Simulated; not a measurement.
Runs of the program on Al2O3. Symmetry: R3m, No. 160, trigonal system. The conventional cell has a = 3.002 Å, b = 3.002 Å, c = 17.300 Å, α = 90.00°, β = 90.00°, γ = 120.00°. Al (site symmetry 3m) is surrounded by 5 O at 1.73 to 1.96 Å. Al (site symmetry 3m) has 6 O at 1.96 to 1.98 Å as nearest neighbours. O (site symmetry 3m) has 4 Al at 1.96 Å as nearest neighbours. O (site symmetry 3m) is surrounded by 4 Al at 1.92 to 1.98 Å. O (site symmetry 3m) has 3 Al at 1.73 Å as nearest neighbours. Measurements of this composition are mostly on another form, of space group No. 167.

```tsv
task	level	cell	cutoff (eV)	points for each segment of the path	gap on the mesh (eV)	pressure (GPa)	relaxed volume (Å³/atom)	largest force (eV/Å)
band structure	LDA	as given	420	14	4.22	-3.9	-	0.02
band structure	r2SCAN	as given	500	14	5.09	(b)	-	0.02
relaxation of cell and atoms	LDA	relaxed	420	-	4.36	0.0	8.84	-
relaxation of cell and atoms	r2SCAN	relaxed	500	-	(a)	0.0	9.03	0.01
band structure	PBEsol	as given	420	14	4.17	2.5	-	0.06
relaxation of cell and atoms	PBEsol	relaxed	420	-	4.07	0.0	9.10	-
```

Alike in all rows: potentials or basis built-in PAW; no spin polarisation; k mesh 10 × 10 × 10; smearing fermi-dirac 0.05 eV.

Fill in the values left out.

(a) 5.06; (b) 0.7.

Caveats: the PAW data sets come from PBE, with cores solved anew for the run's functional, which leaves a small shift of forces and pressure; the plane-wave basis is chosen anew once the cell has moved, so the energies of steps on either side of that aren't comparable (some runs).

A k mesh can miss the band edges.

Runs at the PBE level aren't shown here.

Wall times with 5 atoms in the input: PBEsol band structure, 9.9 s; LDA band structure, 13 s; r2SCAN band structure, 20 s; LDA cell relaxation, 36 s; PBEsol cell relaxation, 36 s; r2SCAN cell relaxation, 51 s. They ran on one thread of Intel Xeon at 2.3 GHz. Launch command: `dft run input.yaml --threads 1 --pin off --max-ram 3584MiB --backend cpu --events-out ev --progress --plain --runs-dir out`. This isn't a like-for-like benchmark. The hosts were shared, and the program was a development build.
